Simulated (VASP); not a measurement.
ZrGeTe:

```xyz
6
Lattice="3.8660 0.0000 0.0000 0.0000 3.8660 0.0000 0.0000 0.0000 8.5990" Properties=species:S:1:pos:R:3 pbc="T T T"
Zr    0.0000    1.9330    2.1412
Zr    1.9330    0.0000    6.4578
Ge    0.0000    0.0000    0.0000
Ge    1.9330    1.9330    0.0000
Te    0.0000    1.9330    5.4002
Te    1.9330    0.0000    3.1988
```

| Quantity | Value |
| --- | --- |
| Program | VASP 6.6.1 |
| Task | relaxation of cell and atoms |
| Functional | PBE |
| Potentials or basis | VASP PAW PBE potentials, release 64 (Zr_sv, Ge_d, Te) |
| Cutoff | 600 eV |
| k mesh | 10 × 10 × 6 |
| Occupations | methfessel-paxton, width 0.1 eV |
| Spin | no spin polarisation |

At the start: pressure 2.9 GPa; volume 21.42 Å³/atom.

**Question.** Where does the relaxation end?

**Answer.** Over 42 steps the energy falls by 14.3 meV/atom and the volume is 22.75 Å³/atom (+6.2 %); space group P4/nmm (No. 129, to 0.05 Å).

Step by step:
| step | energy change (eV) | largest force (eV/Å) | pressure (GPa) | volume (Å³) |
| --- | --- | --- | --- | --- |
| 1 | 0.0000 | 0.4730 | 2.95 | 128.52 |
| 3 | -0.0486 | 0.2461 | -0.42 | 132.95 |
| 5 | -0.0620 | 0.0675 | 0.00 | 132.26 |
| 7 | -0.0628 | 0.0154 | 0.03 | 132.25 |
| 9 | -0.0629 | 0.0209 | -0.05 | 132.39 |
| 11 | -0.0629 | 0.0224 | -0.08 | 132.47 |
| 13 | -0.0635 | 0.0206 | -0.03 | 132.51 |
| 15 | -0.0667 | 0.0083 | 0.22 | 132.66 |
| 17 | -0.0643 | 0.2086 | 1.88 | 133.11 |
| 19 | -0.0701 | 0.1071 | 1.10 | 132.95 |
| 21 | -0.0702 | 0.0973 | 1.03 | 132.93 |
| 23 | -0.0703 | 0.0991 | 1.03 | 132.95 |
| 25 | -0.0706 | 0.1075 | 1.07 | 133.03 |
| 27 | -0.0712 | 0.1421 | 1.28 | 133.33 |
| 29 | -0.0735 | 0.1421 | 1.16 | 133.68 |
| 31 | -0.0804 | 0.1490 | 0.69 | 135.23 |
| 33 | -0.0822 | 0.1514 | 0.41 | 136.74 |
| 35 | -0.0829 | 0.1348 | 0.27 | 136.90 |
| 37 | -0.0837 | 0.0354 | -0.48 | 137.19 |
| 39 | -0.0850 | 0.0411 | -0.12 | 136.93 |
| 41 | -0.0856 | 0.0130 | 0.05 | 136.46 |
| 42 | -0.0857 | 0.0031 | 0.00 | 136.52 |

Final structure:
```
Zr Ge Te
1.0
     3.81084    0.00000    0.00000
     0.00000    3.81084    0.00000
     0.00000    0.00000    9.40026
Zr Ge Te
2 2 2
Direct
  0.00000 0.50000 0.23027
  0.50000 0.00000 0.76973
  0.00000 0.00000 0.00000
  0.50000 0.50000 0.00000
  0.00000 0.50000 0.63811
  0.50000 0.00000 0.36189
```

Run time: the PBE cell relaxation behind this (6 atoms in its input) took 40 min of wall time on 2 MPI ranks of Intel Xeon 6975P-C (Granite Rapids). Launch command: `mpirun -np 2 vasp_std > vasp.out`. The host was shared, so the time is rough.
